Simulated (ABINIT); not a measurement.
Runs of ABINIT 10.8.3 (patched build) on YN. It takes space group Fm-3m (No. 225, cubic). Conventional cell: a = 4.877 Å, b = 4.877 Å, c = 4.877 Å, α = 90.00°, β = 90.00°, γ = 90.00°. Around Y (site symmetry m-3m) lie 6 N at 2.44 Å. N (site symmetry m-3m) has 6 Y at 2.44 Å as nearest neighbours. 

```tsv
task	level	potentials or basis	k mesh	cutoff (eV)	smearing	fine-grid cutoff	gap on the mesh (eV)	pressure (GPa)	V0 of scaled cells (Å³/atom)	B0 (GPa)
band structure	LDA	JTH PAW LDA v2.0	9 × 9 × 9	707	fermi-dirac 0.05 eV	1306.15 eV	0.15	(b)	-	-
equation of state	LDA	JTH PAW LDA v2.0	9 × 9 × 9	707	fermi-dirac 0.05 eV	1306.15 eV	-	-	(c)	185
equation of state	PBEsol	JTH PAW PBE v2.0	9 × 9 × 9	707	fermi-dirac 0.05 eV	1306.15 eV	-	-	14.32	172
band structure	PBE	JTH PAW PBE v2.0	9 × 9 × 9	707	fermi-dirac 0.05 eV	1306.15 eV	(a)	2.9	-	-
band structure	TB-mBJ	JTH PAW LDA v2.0	9 × 9 × 9	844	fermi-dirac 0.05 eV	1442.2 eV	1.22	-	-	-
band structure	r2SCAN	JTH PAW PBE v2.0	9 × 9 × 9	844	fermi-dirac 0.05 eV	1442.2 eV	0.60	4.2	-	-
band structure	PBEsol	JTH PAW PBE v2.0	9 × 9 × 9	707	fermi-dirac 0.05 eV	1306.15 eV	0.16	(d)	-	-
single point	PBE	PseudoDojo NC SR PBE v0.4.1 standard	6 × 6 × 6	952	fixed	-	0.16	2.6	-	-
```

Alike in all rows: no spin polarisation; cell as given.

Problem. Fill in the values left out.

Solution. (a) 0.24; (b) -6.1; (c) 14.00; (d) -2.2.

Caveats: the PAW data sets were made with another functional, which shifts forces and pressure a little (some runs); pressures at fixed basis lie under the slope of the energies (some runs); the constant c of TB-mBJ comes from the pseudo density here, which moves gaps by up to 0.3 eV between sets of potentials (some runs).

A k mesh can miss the band edges, and the runs leave out spin-orbit coupling on Y.

Run times: 8 timed runs behind this (inputs of 2 atoms) took 5.2 s to 6.9 min of wall time each (median 65 s), on 1 to 8 threads or MPI ranks of Arm Neoverse N1 or Arm Neoverse V2. Among them: PBE single point, 5.2 s on 8 MPI ranks; LDA band structure, 44 s on one thread; PBEsol band structure, 50 s on one thread; LDA equation of state, 80 s on one thread; r2SCAN band structure, 4.4 min on one thread; TB-mBJ band structure, 6.9 min on one thread. This isn't a like-for-like benchmark. The hosts were shared with other jobs, which can slow a run.
